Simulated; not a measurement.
This script for a band structure of SbAs, space group R3m with the Python package of the program (0.2.0) holds a mistake.

The script, `sbas.py`:
```python
# -*- coding: utf-8 -*-
import warnings

import dft as az
import matplotlib.pyplot as plt
import numpy as np


def main():
    warnings.simplefilter("ignore", az.DeckWarning)

    lattice = az.Lattice.of(
        [2.03271412, 1.17358805, 3.7165943],
        [-2.03271412, 1.17358805, 3.7165943],
        [0.0, -2.34717609, 3.7165943],
    )
    sites = [
        ("Sb", [0.22909841, 0.22909841, 0.22909841]),
        ("As", [0.77089959, 0.77089959, 0.77089959]),
    ]
    structure = az.Crystal(lattice=lattice)
    for symbol, position in sites:
        structure = structure.atom(symbol, position)

    path = [
        ("H_0", (0.23314, -0.5, -0.23314)),
        ("L", (0.0, -0.5, 0.0)),
        ("G", (0.0, 0.0, 0.0)),
        ("S_0", (0.36657, -0.36657, 0.0)),
    ]
    setup = (
        structure.calculation()
        .functional("pbesol")
        .basis(18 * az.Ha)
        .kpoints(6, center="gamma")
        .occupations("fixed")
        .band_structure([point for _, point in path], intervals=6)
        .scf(extra_bands=8)
        .density()
    )
    session = setup.session()
    planned = session.plan(threads=1)
    outcome = planned.execute()
    r = outcome.report

    print(f"free energy      {r['free_energy_ev']:.5f} eV")
    print(f"per atom         {r['free_energy_ev'] / len(outcome.lattice.sites):.5f} eV")
    print(f"SCF iterations   {r['n_iterations']}  (converged: {r['converged']})")

    field = sum(channel.density_e_per_ang3 for channel in outcome.density().channels[:2])
    fig, ax = plt.subplots(figsize=(4, 3.4))
    shown = ax.imshow(np.log10(np.clip(field[:, :, 0].T, 1e-3, None)), origin="lower", extent=(0, 1, 0, 1))
    fig.colorbar(shown, label="log10 density (e/A^3)")
    ax.set(xlabel="fraction of grid vector 1", ylabel="fraction of grid vector 2")
    fig.savefig("density_plane.png", dpi=100)
    print(f"plane through the origin: {field[:, :, 0].min():.4f} to {field[:, :, 0].max():.4f} e/A^3")

    bands = outcome.band_structure()
    fermi = bands.fermi_energy_ev
    print(f"zero of the bands: {fermi:.3f} eV, the Fermi level found on the SCF mesh")
    reciprocal = 2 * np.pi * np.linalg.inv(outcome.lattice.cell_ang).T
    steps = np.linalg.norm(np.diff(bands.kpoints_frac @ reciprocal, axis=0), axis=1)
    distance = np.concatenate([[0], np.cumsum(steps)])
    fig, ax = plt.subplots(figsize=(5, 4))
    for channel, colour in zip(bands.channels, ("C0", "C3")):
        ax.plot(distance, channel.eigenvalues_ev - fermi, colour, lw=1)
    ax.set_xticks(distance[::6], [label for label, _ in path])
    ax.set(ylim=(-6, 6), ylabel="E - E_F (eV)", xlim=(0, distance[-1]))
    ax.grid(axis="x")
    fig.savefig("bands.png", dpi=100)
    first = bands.channels[0].eigenvalues_ev - fermi
    near = np.argsort(np.abs(first.mean(axis=0)))[:4]
    for band in sorted(near):
        print(f"band {band + 1}: {first[:, band].min():.3f} to {first[:, band].max():.3f} eV")


if __name__ == "__main__":
    main()
```

```console
$ python sbas.py
RunWarning: iter 1: σ=0 fill of 15 bands saw a band overlap (occupied 9.7089 eV > unoccupied 9.5802 eV) — on an unconverged iterate often a transient of an unconverged empty band; one that stands at the close is told there (band_overlap_at_count); if the run fails to converge, the spectrum is likely genuinely metallic [...]
RunWarning: the bands overlap at the fill by count (15 filled at each k-point of a channel): the highest filled level, 9.679561 eV at k-index 14, stands 0.1268 eV over the lowest empty one, 9.552730 eV at k-index 3, so that a fill of the lowest levels lies lower and no gap is reported. A metal, or a carrier in a [...]
free energy      -11221.13414 eV
per atom         -5610.56707 eV
SCF iterations   6  (converged: True)
plane through the origin: 0.0242 to 1.2656 e/A^3
zero of the bands: 9.680 eV, the Fermi level found on the SCF mesh
band 14: -4.786 to -1.648 eV
band 15: -2.967 to -0.416 eV
band 16: -0.127 to 2.987 eV
band 17: 0.511 to 4.778 eV
```
(Warnings from the package without file and line, shortened.)

No error stopped it. What is wrong with the input all the same?

The fault: fixed occupations, though the bands overlap at this level of theory. The change:

```diff
--- before
+++ after
@@ -35,3 +35,3 @@
         .kpoints(6, center="gamma")
-        .occupations("fixed")
+        .occupations("fermi_dirac", width=0.1)
         .band_structure([point for _, point in path], intervals=6)
```

With that change:

```console
$ python sbas.py
free energy      -11221.14235 eV
per atom         -5610.57118 eV
SCF iterations   6  (converged: True)
plane through the origin: 0.0243 to 1.2653 e/A^3
zero of the bands: 9.718 eV, the Fermi level found on the SCF mesh
band 14: -4.825 to -1.688 eV
band 15: -3.005 to -0.456 eV
band 16: -0.164 to 2.947 eV
band 17: 0.471 to 4.737 eV
```

Caveats:
- Absolute energies stand on the zero of these potentials, so only differences at equal settings mean something.
- The mesh is modest for a metal, so energies can be off by several to tens of meV an atom and pressures by half a GPa or more; differences at equal mesh fare better.
- Semilocal functionals can close the gap of narrow semiconductors, so an overlap this small needn't be real.
- Densities and potentials on the grid are those of the valence electrons, and inside the cores they hang on the potentials used.
- The structure comes from a database of computed cells and needn't be a stable or known phase.
- Gaps and levels are Kohn-Sham values on a finite set of k-points, without spin-orbit coupling.
- Timing: 7 s on 1 thread of Intel(R) Xeon(R) Platinum 8375C CPU @ 2.90GHz (Ice Lake) (shared host), peak memory 0.48 GiB.
